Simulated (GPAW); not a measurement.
The system is Zr.

```
Zr
1.0
     3.23200    0.00000    0.00000
    -1.61600    2.79899    0.00000
     0.00000    0.00000    5.14700
Zr
2
Direct
  0.66667 0.33333 0.75000
  0.33333 0.66667 0.25000
```

```yaml
Program: GPAW 26.7.0
Task: relaxation of cell and atoms
Functional: RPBE
Potentials_or_basis: the program's PAW data sets (release 1.2.1) made for this functional
Cutoff: 600 eV
Basis: pw
k_mesh: 7 × 7 × 4
Occupations: fermi-dirac, width 0.05 eV
Spin: no spin polarisation
```

At the start: pressure 2.5 GPa; volume 23.28 Å³/atom.

Q: Where does the relaxation end?

A: Over 4 steps the energy falls by 5.3 meV/atom and the volume is 23.93 Å³/atom (+2.8 %); space group P6_3/mmc (No. 194, to 0.05 Å).

The path:
```csv
step,energy change (eV),largest force (eV/Å),pressure (GPa),volume (Å³)
1,0.0000,0.0000,2.52,46.56
2,-0.0038,0.0000,1.99,46.82
3,-0.0084,0.0000,1.06,47.28
4,-0.0106,0.0000,-0.05,47.86
```

Final structure:
```yaml
crystal:
  lattice:
    - [3.26222, 0.00000, 0.00000]
    - [-1.63111, 2.82516, 0.00000]
    - [0.00000, 0.00000, 5.19303]
  atoms:
    - { symbol: Zr, position: [0.66667, 0.33333, 0.75000] }
    - { symbol: Zr, position: [0.33333, 0.66667, 0.25000] }
```

Caveat: the real-space grid changes only in steps as the cell moves.

A run of the RPBE cell relaxation behind this (2 atoms in its input) took 37 s of wall time on one thread of Intel Xeon Platinum 8559C (Emerald Rapids). The host was shared with other jobs.
